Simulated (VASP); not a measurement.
# TiS (P-6m2) in VASP: a series of runs

One crystal, TiS, is run at these levels: PBE; tasks: relaxation of shape and atoms at fixed volume, single point.

Program: VASP 6.6.1. These are calculated values, not measurements. Logs are shortened: lines on timing, memory, paths and dates and some standing lists are left out, and cuts for length are marked.

**1. The crystal as given**

It takes space group P-6m2 (No. 187, hexagonal). Conventional cell: a = 3.384 Å, b = 3.384 Å, c = 3.302 Å, α = 90.00°, β = 90.00°, γ = 120.00°. Around Ti (site symmetry -6m2) lie 6 S at 2.56 Å. Around S (site symmetry -6m2) lie 6 Ti at 2.56 Å.

The cell comes from a database or a generator and needn't be the stable form of this composition.

**2. Relaxation of shape and atoms at fixed volume, PBE**

INCAR

```
ALGO = Fast
EDIFF = 1E-6
EDIFFG = -0.01
ENCUT = 600
GGA = PE
IBRION = 2
ISIF = 4
ISMEAR = 0
LASPH = True
LCHARG = False
LREAL = False
LWAVE = False
NELM = 100
NSW = 50
PREC = Accurate
SIGMA = 0.1
```

KPOINTS

```
k-points
0
Gamma
  15 15 14
```

POSCAR

```
TiS
1.0
    3.3839947122      0.0000000000      0.0000000000
   -1.6919973561      2.9306253871      0.0000000000
    0.0000000000      0.0000000000      3.3023259357
Ti S
1 1
Direct
    0.6666666667      0.3333333333      0.0000000000
    0.0000000000      0.0000000000      0.5000000000
```

Potentials or basis: VASP PAW PBE potentials, release 64 (Ti_sv, S).

Started as:

```
cat potpaw_PBE.64/Ti_sv/POTCAR potpaw_PBE.64/S/POTCAR > POTCAR
mpirun -np 1 vasp_std > vasp.out
```

OUTCAR:

```text
EDIFF = 1E-6
   EDIFFG = -0.01
   ENCUT = 600
   GGA = PE
   IBRION = 2
   ISIF = 4
   ISMEAR = 0
   LASPH = True
   LREAL = False
   NELM = 100
   NSW = 50
   PREC = Accurate

 ion  position               nearest neighbor table
   1  0.667  0.333  0.000-   2 2.56   2 2.56   2 2.56   2 2.56   2 2.56   2 2.56
   2  0.000  0.000  0.500-   1 2.56   1 2.56   1 2.56   1 2.56   1 2.56   1 2.56

  LATTYP: Found a hexagonal cell.
 ALAT       =     3.3839947122
 C/A-ratio  =     0.9758661631

  Lattice vectors:

 A1 = (   3.3839947122,   0.0000000000,   0.0000000000)
 A2 = (  -1.6919973561,   2.9306253871,   0.0000000000)
 A3 = (   0.0000000000,   0.0000000000,   3.3023259357)

Analysis of symmetry for initial positions (statically):
=====================================================================
 Subroutine PRICEL returns:
 Original cell was already a primitive cell.

 Routine SETGRP: Setting up the symmetry group for a
 hexagonal supercell.

 Subroutine GETGRP returns: Found 12 space group operations
 (whereof 12 operations were pure point group operations)
 out of a pool of 24 trial point group operations.

The static configuration has the point symmetry D_3h.

Analysis of symmetry for dynamics (positions and initial velocities):
=====================================================================
 Subroutine PRICEL returns:
 Original cell was already a primitive cell.

 Routine SETGRP: Setting up the symmetry group for a
 hexagonal supercell.

 Subroutine GETGRP returns: Found 12 space group operations
 (whereof 12 operations were pure point group operations)
 out of a pool of 24 trial point group operations.

The dynamic configuration has the point symmetry D_3h.

 Subroutine INISYM returns: Found 12 space group operations
 (whereof 12 operations are pure point group operations),
 and found     1 'primitive' translations

----------------------------------------------------------------------------------------

                                     Primitive cell

  volume of cell :      32.7499

  direct lattice vectors                    reciprocal lattice vectors
     3.383994712  0.000000000  0.000000000     0.295508736  0.170612048  0.000000000
    -1.691997356  2.930625387  0.000000000     0.000000000  0.341224097  0.000000000
     0.000000000  0.000000000  3.302325936     0.000000000  0.000000000  0.302816869

  length of vectors
     3.383994712  3.383994712  3.302325936     0.341224097  0.341224097  0.302816869

  position of ions in fractional coordinates (direct lattice)
     0.666666667  0.333333333  0.000000000
     0.000000000  0.000000000  0.500000000

  ion indices of the primitive-cell ions
   primitive index   ion index
                 1           1
                 2           2

----------------------------------------------------------------------------------------

 KPOINTS: k-points

Automatic generation of k-mesh.
 Grid dimensions read from file:
 generate k-points for:   15   15   14

 Generating k-lattice:

  Cartesian coordinates                     Fractional coordinates (reciprocal lattice)
     0.019700582  0.011374137  0.000000000     0.066666667  0.000000000  0.000000000
     0.000000000  0.022748273  0.000000000     0.000000000  0.066666667  0.000000000
     0.000000000  0.000000000  0.021629776     0.000000000  0.000000000  0.071428571

  Length of vectors
     0.022748273  0.022748273  0.021629776

  Shift w.r.t. Gamma in fractional coordinates (k-lattice)
     0.000000000  0.000000000  0.000000000

 Subroutine IBZKPT returns following result:
 ===========================================

 Found    216 irreducible k-points:

 Following reciprocal coordinates:
            Coordinates               Weight
  0.000000  0.000000  0.000000      1.000000
  0.066667  0.000000  0.000000      6.000000
  0.133333  0.000000  0.000000      6.000000
  0.200000  0.000000  0.000000      6.000000
  0.266667  0.000000  0.000000      6.000000
  0.333333  0.000000  0.000000      6.000000
[... 16 lines left out ...]
  0.333333  0.200000  0.000000     12.000000
  0.400000  0.200000  0.000000      6.000000
 [... further k-points ...]
   k-points           NKPTS =    216   k-points in BZ     NKDIM =    216   number of bands    NBANDS=     13
   number of dos      NEDOS =    301   number of ions     NIONS =      2
   total plane-waves  NPLWV =  21952
   dimension x,y,z NGX =    28 NGY =   28 NGZ =   28
   dimension x,y,z NGXF=    56 NGYF=   56 NGZF=   56
   ions per type =               1   1
   NGX,Y,Z   is equivalent  to a cutoff of  13.76, 13.76, 14.10 a.u.
   NGXF,Y,Z  is equivalent  to a cutoff of  27.51, 27.51, 28.19 a.u.
 SYSTEM =  unknown system
   PREC   = accura    normal or accurate (medium, high low for compatibility)
   ISTART =      0    job   : 0-new  1-cont  2-samecut
   ICHARG =      2    charge: 1-file 2-atom 10-const
   ISPIN  =      1    spin polarized calculation?
   LNONCOLLINEAR =      F non collinear calculations
   LSORBIT =      F    spin-orbit coupling
   LASPH  =      T    aspherical Exc in radial PAW
   ENCUT  =  600.0 eV  44.10 Ry    6.64 a.u.   6.76  6.76  6.60*2*pi/ulx,y,z
   NELM   =    100;   NELMIN=  2; NELMDL= -5     # of ELM steps
   EDIFF  = 0.1E-05   stopping-criterion for ELM
   LREAL  =      F    real-space projection
   EDIFFG = -.1E-01   stopping-criterion for IOM
   NSW    =     50    number of steps for IOM
   IBRION =      2    ionic relax: 0-MD 1-quasi-New 2-CG
   NFREE  =      1    steps in history (QN), initial steepest desc. (CG)
   ISIF   =      4    stress and relaxation
   ISYM   =      2    0-nonsym 1-usesym 2-fastsym
   POTIM  = 0.5000    time-step for ionic-motion
   TEBEG  =    0.0;   TEEND  =   0.0 temperature during run
   PSTRESS=    0.0 pullay stress
   NELECT =      18.0000    total number of electrons
   NUPDOWN=      -1.0000    fix difference up-down
   EMIN   =  10.00;   EMAX   =-10.00  energy-range for DOS
   EFERMI =   0.00;   METHOD = LEGACY
   ISMEAR =     0;   SIGMA  =   0.10  broadening in eV -4-tet -1-fermi 0-gaus
   EFERMI_NEDOS =   21; number of points for ismear=-14 and -15
   IALGO  =     68    algorithm
   IMIX   =      4    mixing-type and parameters
     AMIX     =   0.40;   BMIX     =  1.00
     AMIX_MAG =   1.60;   BMIX_MAG =  1.00
  volume/ion in A,a.u.               =      16.37       110.50
  Fermi-wavevector in a.u.,A,eV,Ry     =   1.341001  2.534124 24.467126  1.798283
  Thomas-Fermi vector in A             =   2.469269
   LORBIT       =      0    0 simple, 1 ext, 2 COOP (PROOUT), +10 PAW based schemes
   GGA     = PE    functional components
   LHFCALC =     F    Hartree Fock is set to
   AEXX    =    0.0000 exact exchange contribution
   IVDW    =     0    specifies the selected vdW correction
   LEPSILON=     F    determine dielectric tensor
   LRPA    =     F    only Hartree local field effects (RPA)
 conjugate gradient relaxation of ions
 non-spin polarized calculation
 RMM-DIIS sequential band-by-band and
 Gauss-broadening in eV      SIGMA  =   0.10
  energy-cutoff  :      600.00
  volume of cell :       32.75
 maximum number of plane-waves:      1117
 NGX is ok and might be reduce to    28
   NGX = 13   NGY = 13   NGZ = 13

--------------------------------------- Ionic step        1  -------------------------------------------

 number of electron      18.0000001 magnetization

 Free energy of the ion-electron system (eV)
  ---------------------------------------------------
  ext. energy  EPLUGINS =         0.00000000
  ---------------------------------------------------
  free energy    TOTEN  =       -14.81117275 eV

  energy without entropy =      -14.80936380  energy(sigma->0) =      -14.81026827

------------------------ aborting loop because EDIFF is reached ----------------------------------------

  FORCE on cell =-STRESS in cart. coord.  units (eV):
  Direction    XX          YY          ZZ          XY          YZ          ZX
  --------------------------------------------------------------------------------------
  -------------------------------------------------------------------------------------
  Total       -2.1204938     -2.1204938     -2.3193957     -0.0000000      0.0000000     -0.0000000
  in kB     -103.7379505   -103.7379505   -113.4685524     -0.0000000      0.0000000     -0.0000000
  external PRESSURE =    -106.9814845 kB  Pullay stress =       0.0000000 kB
[... 57 lines left out ...]
  energy  without entropy=      -14.8096697608  energy(sigma->0) =      -14.81060382

--------------------------------------- Ionic step        3  -------------------------------------------

 number of electron      18.0000001 magnetization

 Free energy of the ion-electron system (eV)
  ---------------------------------------------------
  ext. energy  EPLUGINS =         0.00000000
  ---------------------------------------------------
  free energy    TOTEN  =       -14.81154710 eV

  energy without entropy =      -14.80966212  energy(sigma->0) =      -14.81060461

 E-fermi :   8.7067     XC(G=0): -11.2498

 val. band max:        8.7037296463   @ k =   0.3333   0.3333   0.0714
 cond. band min:       8.7159905136   @ k =   0.0667   0.0000   0.5000
 fundamental gap:      0.0122608673
 Fermi energy:         8.7066837078

 k-point     1 :       0.0000    0.0000    0.0000
  band No.  band energies     occupation
      1     -48.7636      2.00000
      2     -25.0652      2.00000
      3     -24.9210      2.00000
      4     -24.9210      2.00000
      5      -6.5355      2.00000
      6       5.5823      2.00000
      7       5.5823      2.00000
      8       6.0611      2.00000
      9       6.8755      2.00000
     10       9.8344      0.00000
     11       9.8344      0.00000
     12      10.9351      0.00000
     13      10.9351      0.00000
[... 353 lines left out ...]
 k-point    24 :       0.4000    0.2000    0.0000
  band No.  band energies     occupation
      1     -48.7500      2.00000
      2     -25.0464      2.00000
      3     -25.0381      2.00000
      4     -24.9794      2.00000
      5      -5.0340      2.00000
      6       2.1071      2.00000
      7       4.0459      2.00000
      8       5.2795      2.00000
      9       8.3902      1.99999
     10       9.0088      0.00002
     11       9.9023      0.00000
     12      10.1809      0.00000
     13      12.1160      0.00000

 [... further k-points ...]

------------------------ aborting loop because EDIFF is reached ----------------------------------------

  FORCE on cell =-STRESS in cart. coord.  units (eV):
  Direction    XX          YY          ZZ          XY          YZ          ZX
  --------------------------------------------------------------------------------------
  -------------------------------------------------------------------------------------
  Total       -2.1829532     -2.1829532     -2.1736138      0.0000000      0.0000000      0.0000000
  in kB     -106.7935640   -106.7935640   -106.3366675      0.0000000      0.0000000      0.0000000
  external PRESSURE =    -106.6412651 kB  Pullay stress =       0.0000000 kB
[... 17 lines left out ...]
  FREE ENERGIE OF THE ION-ELECTRON SYSTEM (eV)
  ---------------------------------------------------
  free  energy   TOTEN  =       -14.8115471032 eV

  energy  without entropy=      -14.8096621208  energy(sigma->0) =      -14.81060461

 reached required accuracy - stopping structural energy minimisation
```

Wall time 2.9 min (1 thread of Intel Xeon 6975P-C (Granite Rapids), shared host); peak memory 0.26 GiB.

What came out:

```yaml
Free_energy: -14.8115 eV
Energy_gained_by_relaxing: 0.2 meV/atom
Ionic_steps: 3
Pressure_after_relaxing: -10.7 GPa
Band_gap_on_the_k_mesh: none (metal or under the smearing width)
```

The path:
```
step  energy change (eV)  largest force (eV/Å)  pressure (GPa)  volume (Å³)
   1              0.0000                0.0000          -10.70        32.75
   2             -0.0004                0.0000          -10.70        32.75
   3             -0.0004                0.0000          -10.66        32.75
```

Final structure:
```cif
data_structure
_symmetry_space_group_name_H-M 'P 1'
_symmetry_Int_Tables_number 1
_cell_length_a 3.3908
_cell_length_b 3.3908
_cell_length_c 3.2891
_cell_angle_alpha 90.000
_cell_angle_beta 90.000
_cell_angle_gamma 120.000
_cell_volume 32.75
loop_
_atom_site_label
_atom_site_type_symbol
_atom_site_fract_x
_atom_site_fract_y
_atom_site_fract_z
_atom_site_occupancy
Ti1 Ti 0.66667 0.33333 0.00000 1
S1 S 0.00000 0.00000 0.50000 1
```

**3. Single point, PBE**

This run uses another cell than the first one, of 13.99 Å³/atom, 0.855 times its volume.

INCAR

```
PREC = Accurate
ENCUT = 520
EDIFF = 1E-6
ISMEAR = 0
SIGMA = 0.1
LREAL = F
LASPH = T
NELM = 100
ALGO = Normal
ISIF = 2
LWAVE = F
LCHARG = T
GGA = PE
LELF = T
LVHAR = T
NBANDS = 16
```

KPOINTS

```
regular mesh
0
Gamma
  15 15 14
```

POSCAR

```
TiS
1.0
    3.1891921680      0.0000000000      0.0000000000
   -1.5945960840      2.7619214350      0.0000000000
    0.0000000000      0.0000000000      3.1772623580
Ti S
1 1
Direct
    0.6666666667      0.3333333333      0.0000000000
    0.0000000000      0.0000000000      0.5000000000
```

Potentials or basis: VASP PAW PBE potentials, release 64 (Ti_sv, S).

Started as:

```
cat potpaw_PBE.64/Ti_sv/POTCAR potpaw_PBE.64/S/POTCAR > POTCAR
mpirun -np 1 vasp_std > vasp.out
```

Run time: 23 s. Hardware: 1 thread of Intel Xeon 6975P-C (Granite Rapids), shared host; peak memory 0.21 GiB.

It converged, with:

| Quantity | Value |
| --- | --- |
| Free energy | -14.8648 eV |
| Pressure | 9.9 GPa |
| Band gap on the k mesh | none (metal or under the smearing width) |

Stress tensor (GPa, compression positive):
```
9.82 0.00 0.00
0.00 9.82 0.00
0.00 0.00 9.92
```

Levels at points of the mesh, in eV from the Fermi level:
```
           k point  band 7  band 8  band 9  band 10  band 11  band 12
(0.00, 0.00, 0.00)   -3.14   -2.81   -2.33     1.42     1.42     2.87
(0.00, 0.00, 0.50)   -2.58   -2.58   -0.05    -0.05     1.79     2.04
```
